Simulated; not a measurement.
**GaN: Ca on a Ga site**

Theory: DFT LDA, scalar-relativistic, plane waves, PAW. (420 eV cutoff, 2×2×2 k-mesh, shifted by half a step, Gaussian smearing of 0.01 eV, collinear spin in charge 0 alone)

Host crystal, relaxed:

```
CELL_PARAMETERS angstrom
3.15180 0.00000 0.00000
-1.57590 2.72954 0.00000
0.00000 0.00000 5.13848
ATOMIC_POSITIONS crystal
Ga 0.66667 0.33333 0.49930
Ga 0.33333 0.66667 0.99930
N 0.66667 0.33333 0.87570
N 0.33333 0.66667 0.37570
```

Supercell of 36 atoms, rows in host cell vectors: -1 1 1; -1 -2 1; 2 1 1. Atoms relax at the host's cell from a start displaced at random by 0.06 Å near the defect, so other minima may exist. The cell is small, so energies carry finite-size errors of tenths of an eV. The host's Kohn–Sham gap is 2.13 eV. Charged cells are corrected for image charges with the computed static dielectric tensor (mean 10.0) and aligned with the host's potential at far atoms (alignment terms reach 0.13 eV). No band-filling term is added, and the Fermi level counts from the host's valence band top.

Defect: Ca on a Ga site at (0.667, 0.333, 0.499) of the host cell.

Task: Does the neutral defect carry a moment, and how do its surroundings relax?

Result: It changes the cell's moment by 1.00 μB. The nearest neighbours before are 4 N at 1.93 Å; after relaxation the atoms near the site are 3 N at 2.18 Å, 1 N at 2.21 Å; the largest move is 0.29 Å.

Task: Charges 0, -1 were computed. Which is stable where in the gap?

Result: Among the charges computed the stable one is 0 at the valence band top, changing to -1 at 0.28 eV. Levels between neighbouring charges: (0/-1) 0.28 eV.

Cost: 3 runs of about 24 core-minutes in all, on Intel Xeon Processor @ 2.70GHz (shared hosts).